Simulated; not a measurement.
# HfO2 (P2_1/c): Se in place of O

Aim: put Se in place of O into a supercell of HfO2 (P2_1/c) with 24 atoms, relax the atoms and find what it costs and how the neighbours respond.

Method: DFT PBEsol, scalar-relativistic, plane waves, PAW.

3 further runs of the same task are left out: 3 set aside as unsound or not needed. Runs told in other sessions of the task aren't counted.

### Step 1. Starting point

The cell holds 24 atoms (Hf8O15Se): a = 6.691 Å, b = 7.264 Å, c = 7.264 Å, α = 90.91°, β = 116.23°, γ = 116.23°.

The coordinates of this cell stand in the input of its own run.

The host was relaxed before at PBEsol: a = 5.096 Å, b = 5.177 Å, c = 5.271 Å, α = 90.00°, β = 99.62°, γ = 90.00° (conventional cell), 11.424 Å³/atom.

Places, in fractions of the supercell: Se in place of O at (0.980, 0.137, 0.396). The start keeps the symmetry of the ideal site.

Earlier runs gave the host's free energy in this supercell, -133802.304 eV, the gap of its unit cell over the zone, 3.97 eV.

### Step 2. Charge 0, atoms relaxed

The input, input.yaml:

```yaml
crystal:
  lattice:
    - [4.2172845437, 0.0, 5.1949679113]
    - [-5.0956762395, 5.1770571806, 0.0019234373]
    - [-5.0956762395, -5.1770571806, 0.0019234373]
  atoms:
    - { symbol: Hf, position: [0.7081795841, 0.9440393402, 0.486993507] }
    - { symbol: Hf, position: [0.7081795841, 0.4440393402, 0.986993507] }
    - { symbol: Hf, position: [0.7918204159, 0.013006493, 0.0559606598] }
    - { symbol: Hf, position: [0.7918204159, 0.513006493, 0.5559606598] }
    - { symbol: Hf, position: [0.2918204159, 0.5559606598, 0.013006493] }
    - { symbol: Hf, position: [0.2918204159, 0.0559606598, 0.513006493] }
    - { symbol: Hf, position: [0.2081795841, 0.486993507, 0.4440393402] }
    - { symbol: Hf, position: [0.2081795841, 0.986993507, 0.9440393402] }
    - { symbol: Se, position: [0.9799930223, 0.1373375156, 0.3955208615] }
    - { symbol: O, position: [0.9799930223, 0.6373375156, 0.8955208615] }
    - { symbol: O, position: [0.5200069777, 0.6044791385, 0.3626624844] }
    - { symbol: O, position: [0.5200069777, 0.1044791385, 0.8626624844] }
    - { symbol: O, position: [0.0200069777, 0.3626624844, 0.1044791385] }
    - { symbol: O, position: [0.0200069777, 0.8626624844, 0.6044791385] }
    - { symbol: O, position: [0.4799930223, 0.8955208615, 0.1373375156] }
    - { symbol: O, position: [0.4799930223, 0.3955208615, 0.6373375156] }
    - { symbol: O, position: [0.3408778816, 0.8034924024, 0.4661506019] }
    - { symbol: O, position: [0.3408778816, 0.3034924024, 0.9661506019] }
    - { symbol: O, position: [0.1591221184, 0.5338493981, 0.6965075976] }
    - { symbol: O, position: [0.1591221184, 0.0338493981, 0.1965075976] }
    - { symbol: O, position: [0.6591221184, 0.6965075976, 0.0338493981] }
    - { symbol: O, position: [0.6591221184, 0.1965075976, 0.5338493981] }
    - { symbol: O, position: [0.8408778816, 0.9661506019, 0.8034924024] }
    - { symbol: O, position: [0.8408778816, 0.4661506019, 0.3034924024] }
  host:
    lattice:
      - [5.0956762395, 0.0, -0.0019234373]
      - [0.0, 5.1770571806, 0.0]
      - [-0.8783916959, 0.0, 5.1968913486]
    atoms:
      - { symbol: Hf, position: [0.2771467369, 0.4570458332, 0.7081795841] }
      - { symbol: Hf, position: [0.7228532631, 0.9570458332, 0.7918204159] }
      - { symbol: Hf, position: [0.7228532631, 0.5429541668, 0.2918204159] }
      - { symbol: Hf, position: [0.2771467369, 0.0429541668, 0.2081795841] }
      - { symbol: O, position: [0.4471346452, 0.7418166541, 0.9799930223] }
      - { symbol: O, position: [0.5528653548, 0.2418166541, 0.5200069777] }
      - { symbol: O, position: [0.5528653548, 0.2581833459, 0.0200069777] }
      - { symbol: O, position: [0.4471346452, 0.7581833459, 0.4799930223] }
      - { symbol: O, position: [0.0712348773, 0.3373418005, 0.3408778816] }
      - { symbol: O, position: [0.9287651227, 0.8373418005, 0.1591221184] }
      - { symbol: O, position: [0.9287651227, 0.6626581995, 0.6591221184] }
      - { symbol: O, position: [0.0712348773, 0.1626581995, 0.8408778816] }
basis:
  ecutwfc: 420
  xc_grid: 2
kpoints:
  mp_grid: { grid: [2, 2, 2], shift: [0.5, 0.5, 0.5] }
hamiltonian:
  xc: pbesol
scf:
  occupations: { method: gaussian, width: 0.02 }
output:
  forces: true
  stress: false
  eigenvalues: true
  charged_corrections: { defect_position: [0.97999302, 0.13733752, 0.39552086] }
relax:
  adjacent_minimum: "off"
  f_tol: 0.03
  max_steps: 40
```

On the command line:

```
$ dft run input.yaml --threads 8 --pin off --max-ram 16384MiB --backend cpu --events-out ev --progress --plain --runs-dir out
```

Output, cut to the lines that bear on the results:

```text
Warning: RAYON_NUM_THREADS=8 ignored (pool sized by the plan → 8); use --threads N
[...]
Pseudopotentials: kind: paw
Pseudopotential: Hf, paw, valence charge 26, recommended cutoff 420 eV (normal), Hf.paw
Pseudopotential: Se, paw, valence charge 16, recommended cutoff 420 eV (normal), Se.paw
Pseudopotential: O, paw, valence charge 6, recommended cutoff 420 eV (normal), O.paw
Functional definition: PBEsol
[...]
Crystal: 24 atoms, lattice volume = 274.177 Å³
Basis set: ecut = 420 eV, 5369 PW (Γ), exchange–correlation on 90×100×100 points (8 copies of the dense FFT grid, shifted against one another)
Bands: 189, of which v1, the nominal top of the filled ones, is band 157 counted from 1 (156 counted from 0)
Symmetry: 1 space group operations
Space group: P1 (ITA 1), of the structure as read, at distance tolerance 6.5e-5 Å
k-points: 4 of 8 (time reversal used)
[...]
SCF iter   1: F=—  HF=-138656.368741 eV  |F-HF|=—  |Δ(HF+E_count)|=         —  Δρ=1.90e-2  dr2=8.05e-1  ethr=1.77e-3  ⟨swp⟩=6.0  Hψ=2643  notcnv=0
[...]
relax step   1: F+E_penalty+E_count = -138656.17331967 eV  Δ(F+E_penalty+E_count) = +0.000e0 eV  max|allowed force component| = 7.960e0 eV/Å  Δτ_max = 0.0000 Å  (6 SCF iters, dr2 threshold 2.25e-5 eV, accepted)
[...]
relax step   6: F+E_penalty+E_count = -138659.99750801 eV  Δ(F+E_penalty+E_count) = -7.336e-3 eV  max|allowed force component| = 2.182e-2 eV/Å  Δτ_max = 0.0190 Å  (5 SCF iters, dr2 threshold 2.72e-6 eV, accepted)
[...]
relax step   7: F+E_penalty+E_count = -138659.99750915 eV  Δ(F+E_penalty+E_count) = -1.146e-6 eV  max|allowed force component| = 2.171e-2 eV/Å  Δτ_max = 0.0000 Å  (4 SCF iters, accepted)
SCF converged after 4 iterations
Free energy (F): -138659.997509 eV
[...]
E sigma→0 (E₀):  -138659.997509 eV
Fermi energy:    17.138694 eV
[...]
```

### Step 3. The log goes on: Se_O, charge +0, atoms relaxed at the host's cell

Output, continued, cut to the lines that bear on the results:

```text
[...]
--- Forces (eV/Å), atoms counted from 1 ---
  atom   1  Hf    -0.00105526     0.02170988     0.00030254
  atom   2  Hf     0.00396916     0.01177123    -0.00690464
  atom   3  Hf    -0.00284698     0.00051809    -0.00096691
  atom   4  Hf    -0.00220740     0.00784526    -0.00971674
  atom   5  Hf     0.00060899    -0.00784153    -0.00234181
  atom   6  Hf    -0.01646004    -0.00468441    -0.01157845
  atom   7  Hf     0.00344409     0.00992233    -0.00570062
  atom   8  Hf     0.00230495     0.00613686     0.00657074
[...]
--- Band table (eV) ---
[...]
--- Relaxed structure (7 steps of the walk, 7 accepted, 0 SCFs on fresh bases) ---
  F+E_penalty+E_count = -138659.99750915 eV   max|allowed force component| = 2.171e-2 eV/Å
  atoms:
    - { symbol: Hf, position: [0.677349804011116, 0.9103762644939439, 0.5011467875191744] }
[...]
    - { symbol: O, position: [0.01948841076798939, 0.8526609504995443, 0.6115705530215919] }
    - { symbol: O, position: [0.46877763535994577, 0.8841465445892257, 0.1279655960270947] }
    - { symbol: O, position: [0.49954741403924907, 0.41744006224416075, 0.6384888875277124] }
    - { symbol: O, position: [0.31693602363230733, 0.8081771653630054, 0.4445557333094652] }
    - { symbol: O, position: [0.3339661493787003, 0.2958940262774984, 0.9540440368181649] }
    - { symbol: O, position: [0.1780223673834045, 0.5567173264222222, 0.6949046729535094] }
    - { symbol: O, position: [0.1621619377500579, 0.040787700413443095, 0.19838980931903039] }
    - { symbol: O, position: [0.6580416668145804, 0.6907170481064508, 0.03366443124878632] }
    - { symbol: O, position: [0.6701870344679964, 0.1982765776186739, 0.5549355807189684] }
    - { symbol: O, position: [0.8273847893728081, 0.9396456936013485, 0.8050886566016082] }
    - { symbol: O, position: [0.8440589886168015, 0.4775766919622648, 0.29970396337739913] }
```

Run time: 62 s. Hardware: 8 threads of Arm Neoverse N1, shared host; peak memory 1.3 GiB.

The steps of the relaxation:

```
step  energy from step 1 (eV/cell)  largest force component (eV/Å)
   1                        0.0000                          7.9600
   2                       -3.1934                          1.6743
   3                       -3.7186                          0.4702
   4                       -3.8031                          0.1732
   5                       -3.8169                          0.1417
   6                       -3.8242                          0.0218
   7                       -3.8242                          0.0217
```

Step 1 is the start. Step 7 solves the same geometry again.

Largest move: Se9, 0.34 Å.

It ends with free energy -138659.998 eV, gap on the mesh 3.20 eV.

### Step 4. The neighbours

| state | neighbours of the first change (round the atom where it ends) | largest move from the ideal sites (Å) | cell moment (μB) | gap on the mesh (eV) |
| --- | --- | --- | --- | --- |
| ideal sites | 1 Hf at 2.14, 1 Hf at 2.16, 2 Hf at 2.23, 1 O at 2.53, 1 O at 2.56 Å |  | 0.00 |  |
| charge 0 | 1 Hf at 2.30, 1 Hf at 2.34, 1 Hf at 2.46, 1 Hf at 2.51, 1 O at 2.67, 1 O at 2.68 Å | 0.35 | 0.00 | 3.20 |

### Step 5. Summary of results

```
                 quantity    value
formation energy, neutral  8.23 eV
    largest move, neutral   0.35 Å
```

**Reading.** With atoms taken from and given to the elements' standard states, the neutral defect costs 8.23 eV; that is one limit of the chemical potentials, and it holds no correction for gases. In the neutral cell the 6 nearest neighbours move out by 0.19 Å on average. A cell of 24 atoms is small: the defect feels its images, and no test of size was made. Spin–orbit coupling is left out.
